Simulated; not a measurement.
# CaIn: how the free axis answers a strain

CaIn, Pm-3m, a = 3.862 Å. The structure is a Materials Project entry; whether it is the stable form wasn't checked. The program: PBE, PAW, 420 eV, Γ-centred 12×12×12 mesh on 2 atoms, Gaussian smearing 0.10 eV; no spin polarisation. Series: biaxial strain in the a-b plane, c and atoms relaxed; x is the strain in per cent. y is the change of c in per cent of 3.862 Å.

```
x (%) y (%)
 -6.0      ?
 -4.0   6.39
 -2.0   3.26
  0.0   0.00
  2.0  -2.29
  4.0  -4.21
  6.0  -5.76
```

Task: Fit y = c1 x + c2 x² to the other rows, say what c1 measures, and predict the missing y.

Result: Least squares on the rows shown. y = −1.348 x + 0.06661 x². With no stress along c, c1 = −2C12/C11 = -1.348. At x = -6.0 the fit asked for gives 10.49 %. The run gave 9.52 %, so the fit is 0.97 % too high, 6.3 % of the span of the series, against an rms of 0.16 % on the fitted rows. The row lies outside the fitted range. With a term in x³ added, a fit to the same known rows predicts 10.65 %, no real gain.

Wall-clock times with 2 atoms in the input, where recorded: PBE single point, 4.6 s; PBE cell relaxation (6 runs), 52 to 68 s each. They ran on one thread (processor not recorded). The times give a sense of scale, and aren't a controlled comparison. The program was a development build.
